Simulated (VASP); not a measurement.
# HBr (Fmmm) in VASP: further runs

Runs on HBr. Level: r2SCAN. Tasks: single point.

Everything below comes from runs of VASP 6.6.1. Logs are shortened: lines on timing, memory, paths and dates and some standing lists are left out, and cuts for length are marked.

## (1) Starting point

Symmetry: Fmmm, No. 69, orthorhombic system. The conventional cell has a = 5.555 Å, b = 5.640 Å, c = 6.063 Å, α = 90.00°, β = 90.00°, γ = 90.00°. Br (site symmetry mmm) is surrounded by 6 H at 2.78 to 3.03 Å. Around H (site symmetry mmm) lie 6 Br at 2.78 to 3.03 Å.

## (2) Single point, r2SCAN

Input file INCAR:

```
  PREC = Accurate
  ENCUT = 700
  EDIFF = 1E-6
  ISMEAR = 0
  SIGMA = 0.05
  LREAL = F
  LASPH = T
  NELM = 100
  ALGO = Normal
  ISIF = 2
  LWAVE = F
  LCHARG = F
  METAGGA = R2SCAN
  LMIXTAU = T
  NBANDS = 11
  ADDGRID = F
```

Input file KPOINTS:

```
regular mesh
0
Gamma
  6 6 6
```

Input file POSCAR:

```
HBr
1.0
    0.0000000000      2.8200000000      3.0315000000
    2.7775000000      0.0000000000      3.0315000000
    2.7775000000      2.8200000000      0.0000000000
Br H
1 1
Direct
    0.5000000000      0.5000000000      0.5000000000
    0.0000000000      0.0000000000      0.0000000000
```

Potentials or basis: VASP PAW PBE potentials, release 64 (Br, H_h).

Launch:

```sh
cat potpaw_PBE.64/Br/POTCAR potpaw_PBE.64/H_h/POTCAR > POTCAR
mpirun -np 1 vasp_std > vasp.out
```

OUTCAR:

```text
PREC = Accurate
   ENCUT = 700
   EDIFF = 1E-6
   ISMEAR = 0
   LREAL = F
   LASPH = T
   NELM = 100
   ISIF = 2
   METAGGA = R2SCAN

 Found     46 irreducible k-points:

 Following reciprocal coordinates:
            Coordinates               Weight
  0.000000  0.000000  0.000000      1.000000
  0.166667 -0.000000 -0.000000      8.000000
  0.333333  0.000000  0.000000      8.000000
  0.500000  0.000000  0.000000      4.000000
  0.166667  0.166667  0.000000      2.000000
  0.333333  0.166667  0.000000      8.000000
   k-points           NKPTS =     46   k-points in BZ     NKDIM =     46   number of bands    NBANDS=     11
   number of dos      NEDOS =    301   number of ions     NIONS =      2
   total plane-waves  NPLWV =  46656
   dimension x,y,z NGX =    36 NGY =   36 NGZ =   36
   dimension x,y,z NGXF=    72 NGYF=   72 NGZF=   72
   ions per type =               1   1
   NGX,Y,Z   is equivalent  to a cutoff of  14.45, 14.56, 15.12 a.u.
   NGXF,Y,Z  is equivalent  to a cutoff of  28.91, 29.11, 30.24 a.u.
 SYSTEM =  unknown system
   PREC   = accura    normal or accurate (medium, high low for compatibility)
   ISTART =      0    job   : 0-new  1-cont  2-samecut
   ICHARG =      2    charge: 1-file 2-atom 10-const
   ISPIN  =      1    spin polarized calculation?
   LNONCOLLINEAR =      F non collinear calculations
   LSORBIT =      F    spin-orbit coupling
   LASPH  =      T    aspherical Exc in radial PAW
   ENCUT  =  700.0 eV  51.45 Ry    7.17 a.u.   8.93  8.87  8.54*2*pi/ulx,y,z
   NELM   =    100;   NELMIN=  2; NELMDL= -5     # of ELM steps
   EDIFF  = 0.1E-05   stopping-criterion for ELM
   LREAL  =      F    real-space projection
   EDIFFG = 0.1E-04   stopping-criterion for IOM
   NSW    =      0    number of steps for IOM
   IBRION =     -1    ionic relax: 0-MD 1-quasi-New 2-CG
   NFREE  =      0    steps in history (QN), initial steepest desc. (CG)
   ISIF   =      2    stress and relaxation
   ISYM   =      2    0-nonsym 1-usesym 2-fastsym
   POTIM  = 0.5000    time-step for ionic-motion
   TEBEG  =    0.0;   TEEND  =   0.0 temperature during run
   PSTRESS=    0.0 pullay stress
   NELECT =       8.0000    total number of electrons
   NUPDOWN=      -1.0000    fix difference up-down
   EMIN   =  10.00;   EMAX   =-10.00  energy-range for DOS
   EFERMI =   0.00;   METHOD = LEGACY
   ISMEAR =     0;   SIGMA  =   0.05  broadening in eV -4-tet -1-fermi 0-gaus
   EFERMI_NEDOS =   21; number of points for ismear=-14 and -15
   IALGO  =     38    algorithm
   IMIX   =      4    mixing-type and parameters
     AMIX     =   0.40;   BMIX     =  1.00
     AMIX_MAG =   1.60;   BMIX_MAG =  1.00
  volume/ion in A,a.u.               =      23.74       160.23
  Fermi-wavevector in a.u.,A,eV,Ry     =   0.904152  1.708599 11.122628  0.817490
  Thomas-Fermi vector in A             =   2.027564
   LORBIT       =      0    0 simple, 1 ext, 2 COOP (PROOUT), +10 PAW based schemes
   METAGGA = R2SCAN    functional components
   LHFCALC =     F    Hartree Fock is set to
   AEXX    =    0.0000 exact exchange contribution
   IVDW    =     0    specifies the selected vdW correction
   LEPSILON=     F    determine dielectric tensor
   LRPA    =     F    only Hartree local field effects (RPA)
 non-spin polarized calculation
 Gauss-broadening in eV      SIGMA  =   0.05
  energy-cutoff  :      700.00
  volume of cell :       47.49
 maximum number of plane-waves:      2030
   NGX = 17   NGY = 17   NGZ = 17

 number of electron       7.9999999 magnetization

 Free energy of the ion-electron system (eV)
  ---------------------------------------------------
  ext. energy  EPLUGINS =         0.00000000
  ---------------------------------------------------
  free energy    TOTEN  =       -14.17161207 eV

  energy without entropy =      -14.17007474  energy(sigma->0) =      -14.17084341

 E-fermi :  -2.3307     XC(G=0):  -7.9519

 val. band max:       -2.3395963299   @ k =   0.0000   0.0000   0.0000
 cond. band min:      -2.2648827658   @ k =   0.0000   0.0000   0.0000
 fundamental gap:      0.0747135641
 Fermi energy:        -2.3307122355

 k-point     1 :       0.0000    0.0000    0.0000
  band No.  band energies     occupation
      1     -16.1128      2.00000
      2      -2.6656      2.00000
      3      -2.3777      1.81627
      4      -2.3396      1.19840
      5      -2.2649      0.06261
      6       8.3779      0.00000
      7       9.4717      0.00000
      8       9.9723      0.00000
      9      10.0689      0.00000
     10      12.0679      0.00000
     11      12.6137      0.00000

 k-point     2 :       0.1667   -0.0000   -0.0000
  band No.  band energies     occupation
      1     -16.0282      2.00000
      2      -3.9628      2.00000
      3      -2.3846      1.87286
      4      -2.3702      1.73649
      5      -1.2096      0.00000
      6       7.5697      0.00000
      7       9.3685      0.00000
      8       9.6605      0.00000
      9      10.1582      0.00000
     10      11.2003      0.00000
     11      11.4558      0.00000

 k-point     3 :       0.3333    0.0000    0.0000
  band No.  band energies     occupation
      1     -15.8494      2.00000
      2      -5.1232      2.00000
      3      -2.5381      2.00000
      4      -2.4323      1.99593
      5      -0.3857      0.00000
      6       6.0310      0.00000
      7       8.5941      0.00000
      8       9.2056      0.00000
      9      10.6208      0.00000
     10      12.5676      0.00000
     11      12.7853      0.00000

 k-point     4 :       0.5000    0.0000    0.0000
  band No.  band energies     occupation
      1     -15.7547      2.00000
      2      -5.5741      2.00000
      3      -2.6176      2.00000
      4      -2.4552      1.99957
      5      -0.0989      0.00000
      6       5.4151      0.00000
      7       8.1803      0.00000
      8       8.7438      0.00000
      9      11.9253      0.00000
     10      14.1790      0.00000
     11      14.7798      0.00000

 k-point     5 :       0.1667    0.1667    0.0000
  band No.  band energies     occupation
      1     -16.0201      2.00000
      2      -3.6657      2.00000
      3      -2.5373      2.00000
      4      -2.4894      1.99999
      5      -1.5337      0.00000
      6       7.6450      0.00000
      7       8.4522      0.00000
      8      10.5236      0.00000
      9      10.5338      0.00000
     10      11.2782      0.00000
     11      13.2256      0.00000

 k-point     6 :       0.3333    0.1667    0.0000
  band No.  band energies     occupation
      1     -15.8840      2.00000
      2      -4.5117      2.00000
      3      -2.7427      2.00000
      4      -2.6090      2.00000
      5      -1.0905      0.00000
      6       7.0529      0.00000
      7       8.2381      0.00000
      8      10.3278      0.00000
      9      10.6991      0.00000
     10      12.0535      0.00000
     11      13.3902      0.00000

 [... further k-points ...]

------------------------ aborting loop because EDIFF is reached ----------------------------------------

  FORCE on cell =-STRESS in cart. coord.  units (eV):
  Direction    XX          YY          ZZ          XY          YZ          ZX
  --------------------------------------------------------------------------------------
  -------------------------------------------------------------------------------------
  Total       -3.0989430     -2.6822003     -1.3876945     -0.0000000      0.0000000      0.0000000
  in kB     -104.5522616    -90.4921790    -46.8180928     -0.0000000      0.0000000      0.0000000
  external PRESSURE =     -80.6208445 kB  Pullay stress =       0.0000000 kB

 VOLUME and BASIS-vectors are now :
 -----------------------------------------------------------------------------
  energy-cutoff  :      700.00
  volume of cell :       47.49
      direct lattice vectors                 reciprocal lattice vectors
     0.000000000  2.820000000  3.031500000    -0.180018002  0.177304965  0.164934851
     2.777500000  0.000000000  3.031500000     0.180018002 -0.177304965  0.164934851
     2.777500000  2.820000000  0.000000000     0.180018002  0.177304965 -0.164934851

 POSITION                                       TOTAL-FORCE (eV/Angst)
 -----------------------------------------------------------------------------------
      2.77750      2.82000      3.03150        -0.000000      0.000000     -0.000000
      0.00000      0.00000      0.00000         0.000000      0.000000      0.000000
 -----------------------------------------------------------------------------------
    total drift:                                0.000000      0.000000      0.000000

  FREE ENERGIE OF THE ION-ELECTRON SYSTEM (eV)
  ---------------------------------------------------
  free  energy   TOTEN  =       -14.1716120736 eV

  energy  without entropy=      -14.1700747428  energy(sigma->0) =      -14.17084341
```

Wall time 76 s (1 thread of Intel Xeon Platinum 8488C (Sapphire Rapids), shared host); peak memory 0.23 GiB.

The run converged, but some of its settings lie outside the range that counts as converged, so its numbers aren't taken as properties of the crystal.

What came out:

| Property | Result |
| --- | --- |
| Free energy | -14.1716 eV |
| Band gap on the k mesh | none (metal or under the smearing width) |

Caveat: the cutoff is under 1.25 times the usual one of these potentials, so pressure, stress and relaxed cells hold a basis-set (Pulay) error; the PAW data sets were made with another functional, which shifts forces and pressure a little.

## (3) Single point, r2SCAN

INCAR is that of step 2.

KPOINTS is that of step 2.

Input file POSCAR:

```
HBr
1.0
    0.0000000000      2.8200000000      3.0315000000
    2.7775000000      0.0000000000      3.0315000000
    2.7775000000      2.8200000000      0.0000000000
Br H
1 1
Direct
    0.5164780000      0.4925340000      0.5064700000
   -0.0340740000      0.0158880000      0.0072990000
```

Potentials or basis: VASP PAW PBE potentials, release 64 (Br, H_h).

Launch:

```sh
cat potpaw_PBE.64/Br/POTCAR potpaw_PBE.64/H_h/POTCAR > POTCAR
mpirun -np 1 vasp_std > vasp.out
```

Run time: 3.1 min. Hardware: 1 thread of Intel Xeon Platinum 8488C (Sapphire Rapids), shared host; peak memory 0.27 GiB.

The run converged, but some of its settings lie outside the range that counts as converged, so its numbers aren't taken as properties of the crystal.

Results:

* Free energy: -14.2321 eV
* Largest force: 0.694 eV/Å
* Band gap on the k mesh: none (metal or under the smearing width)

Caveat: the cutoff is under 1.25 times the usual one of these potentials, so pressure, stress and relaxed cells hold a basis-set (Pulay) error; the PAW data sets were made with another functional, which shifts forces and pressure a little.

## (4) Single point, r2SCAN

INCAR, as its differences from that of step 3:

```diff
@@ -1,3 +1,3 @@
   PREC = Accurate
-  ENCUT = 700
+  ENCUT = 800
   EDIFF = 1E-6
```

KPOINTS is that of step 3.

Input file POSCAR:

```
HBr
1.0
    0.0000000000      2.8200000000      3.0315000000
    2.7775000000      0.0000000000      3.0315000000
    2.7775000000      2.8200000000      0.0000000000
Br H
1 1
Direct
    0.5000000000      0.5000000000      0.5000000000
    0.0000000000      0.0000000000      0.0000000000
```

Launch:

```sh
cat potpaw_PBE.64/Br/POTCAR potpaw_PBE.64/H_h/POTCAR > POTCAR
mpirun -np 1 vasp_std > vasp.out
```

It took 1.8 min on 1 thread of Intel Xeon Platinum 8488C (Sapphire Rapids), shared host; peak memory 0.27 GiB.

These settings aren't checked as converged: the numbers below hold their error.

Results:

```yaml
Free_energy: -14.1711 eV
Band_gap_on_the_k_mesh: none (metal or under the smearing width)
```

Caveat: the cutoff is under 1.25 times the usual one of these potentials, so pressure, stress and relaxed cells hold a basis-set (Pulay) error; the PAW data sets were made with another functional, which shifts forces and pressure a little.

## (5) For comparison

An earlier run on the cell as given: functional PBE; potentials or basis VASP PAW PBE potentials, release 64 (Br, H); cutoff 520 eV; k mesh 8 × 8 × 8; occupations fermi-dirac, width 0.05 eV; no spin polarisation.

* Pressure: -7.1 GPa
* Band gap on the k mesh: none (metal or under the smearing width)
